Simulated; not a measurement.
## Compressing YOs$_{2}$Si$_{2}$: a fit and a missing row

YOs$_{2}$Si$_{2}$, I4/mmm, a = 4.127 Å, c = 9.638 Å. The structure is a COD entry; whether it is the stable form wasn't checked. The program: PBEsol, PAW, 420 eV, Γ-centred 12×12×12 mesh on 5 atoms, Gaussian smearing 0.10 eV; no spin polarisation. Shape and atoms are relaxed at each volume; pressure is positive in compression.

```
V (Å³/atom) P (GPa)
     14.445        ?
     14.938    21.27
     15.430    12.87
     15.922     5.88
     16.415    -0.01
     16.907    -4.98
     17.400    -9.08
     18.056   -13.33
```

Q: Take V0 = 16.415 Å³/atom, count pressures from its P0 = -0.01 GPa, fit the third-order Birch–Murnaghan form to the other rows, and predict the missing pressure.

A: With the Eulerian strain f = ½[(V0/V)^(2/3) − 1] and y = (P − P0)/[3f(1 + 2f)^(5/2)], the form is the line y = B0 + 1.5 B0 (B0′ − 4) f. Rows (f, y): 0.03244, 186.9; 0.02106, 183.9; 0.01027, 181.7; -0.00975, 178.5; -0.01905, 174.9; -0.03077, 169.1. Means f = 0.0007000, y = 179.17; Σ(Δf)² = 0.003003, ΣΔfΔy = 0.7741; the slope is their ratio. y = 179.0 + 257.8 f GPa, so B0 = 179.0 GPa and B0′ = 4 + 2 × (257.8)/(3 × 179.0) = 4.96. At V = 14.445, f = 0.04448, y = 190.47 and P = 31.44 GPa. The run gave 31.27 GPa, so the fit is 0.17 GPa too high, a small miss on the scale of the series.

Spin–orbit coupling is left out, which can shift energies with elements as heavy as these.

Wall-clock times with 5 atoms in the input, where recorded: PBEsol fixed-volume relaxation (7 runs), 81 s to 1.9 min each; PBEsol cell relaxation, 97 s. They ran on one thread of Arm Neoverse V1 or Arm Neoverse V2. This isn't a like-for-like benchmark. The hosts were shared, so the times are rough. The program was a development build.
